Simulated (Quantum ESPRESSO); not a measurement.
Runs of Quantum ESPRESSO 7.5 on BiO. Symmetry: R3m, No. 160, trigonal system. The conventional cell has a = 4.000 Å, b = 4.000 Å, c = 9.367 Å, α = 90.00°, β = 90.00°, γ = 120.00°. Bi (site symmetry 3m) is surrounded by 4 O at 2.41 to 2.44 Å. Around O (site symmetry 3m) lie 4 Bi at 2.41 to 2.44 Å. The cell comes from a database or a generator and needn't be the stable form of this composition.

| task | level | potentials or basis | cell | k mesh | cutoff (eV) | form of the LDA correlation | SCF threshold | symmetry | gap on the mesh (eV) | pressure (GPa) | largest force (eV/Å) |
| --- | --- | --- | --- | --- | --- | --- | --- | --- | --- | --- | --- |
| band structure | LDA | PseudoDojo 0.4.1 SR LDA standard | as given | 8 × 8 × 8 | 1143 | PW92 | 4e-10 Ry | - | none | -4.8 | 0.04 |
| single point | PBEsol | PseudoDojo 0.4.1 SR PBEsol standard | atoms moved at random, drawn with an rms of 0.05 Å | 8 × 8 × 8 | 1143 | - | 4e-10 Ry | - | none | -2.6 | 0.04 |
| single point | PBEsol | PseudoDojo 0.4.1 SR PBEsol standard | as given | 8 × 8 × 8 | 1143 | - | 4e-10 Ry | - | none | -2.6 | 0.03 |
| band structure | r2SCAN | SG15 PBE 1.2 | as given | 6 × 6 × 6 | 1197 | - | 1e-08 Ry | off | none | (a) | 0.03 |
| band structure | PBEsol | PseudoDojo 0.4.1 SR PBEsol standard | as given | 8 × 8 × 8 | 1143 | - | 4e-10 Ry | - | none | -2.6 | 0.03 |

Alike in all rows: no spin polarisation; smearing fermi-dirac 0.05 eV.

Q: Estimate the missing entries.

A: (a) -2.5.

Caveats: spin-orbit coupling is left out, which moves the levels of the heavy elements; an odd number of electrons without spin polarisation forces a metal; a magnetic or distorted state may lie lower; the potentials were made for another functional, which shifts forces and pressure (some runs).

A k mesh can miss the band edges, and the runs leave out spin-orbit coupling on Bi.

A gap of «none» marks a metal or a gap under the smearing width.

Runs at the PBE level aren't shown here.

Wall times with 2 atoms in the input: PBEsol band structure, 61 s; LDA band structure, 68 s; PBEsol single point (2 runs), 44 s to 2.1 min each; r2SCAN band structure, 4.6 min. They ran on 2 MPI ranks of AMD EPYC 7R43 (Zen 3). Each time covers all that its run computed. The hosts were shared with other jobs.
